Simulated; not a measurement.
**Two runs on ScAg**

Structure from Materials Project entry mp-11237 (possibly hypothetical), not relaxed further. The listed cell was then made from it by scaling, straining or moving an atom.

First run: DFT, PBEsol, PAW with the program's default frozen-core files, scalar-relativistic.

Command: `dft run input.yaml --threads 1 --pin off --max-ram 2048MiB --backend cpu --events-out ev --progress --plain --runs-dir out` The run took about 5.1 s on 1 thread of a shared machine.

```yaml
crystal:
  lattice:
    - [3.4661221997, 0.0, 0.0]
    - [0.0, 3.4661221997, 0.0]
    - [0.0, 0.0, 3.4661221997]
  atoms:
    - { symbol: Sc, position: [0.5, 0.5, 0.5] }
    - { symbol: Ag, position: [0.0, 0.0, 0.0] }
kpoints:
  mp_grid: { grid: [10, 10, 10] }
scf:
  occupations: { method: fermi_dirac, width: 0.05 }
hamiltonian:
  xc: pbesol
  pseudopotentials: { kind: paw }
output:
  forces: true
  stress: true
  eigenvalues: true
  efg: { contact_densities: true }
  write_density: true
  write_potential: true
  elf: true
  volumetric_format: npy
```

Result: converged; pressure -5.62 GPa; no gap on the k mesh; 6 SCF iterations.

The input is then changed:

```diff
@@ -13,5 +13,5 @@
 hamiltonian:
   xc: pbesol
-  pseudopotentials: { kind: paw }
+  pseudopotentials: { kind: nc }
 output:
   forces: true
@@ -19,7 +19,3 @@
   eigenvalues: true
   efg: { contact_densities: true }
-  write_density: true
-  write_potential: true
-  elf: true
-  volumetric_format: npy
```

What does the second run give?

It was refused before any iteration. The program says:
```
Error: output.efg without hamiltonian.pseudopotentials.kind: paw|paw_fr|all_electron or hamiltonian.pseudopotentials.kind: all_electron — the all-electron EFG reconstruction needs the PAW one-centre densities; drop the efg request, or set kind: paw (paw_fr under spin-orbit coupling) (under a functional that reads the kinetic-energy density, kind: paw is refused in some combinations and carries risks of its own in the rest: see hamiltonian.xc for the refusals and hamiltonian.pseudopotentials.kind for the risks, both in the input reference; kind: paw is refused beside gw.static_remainder)
```
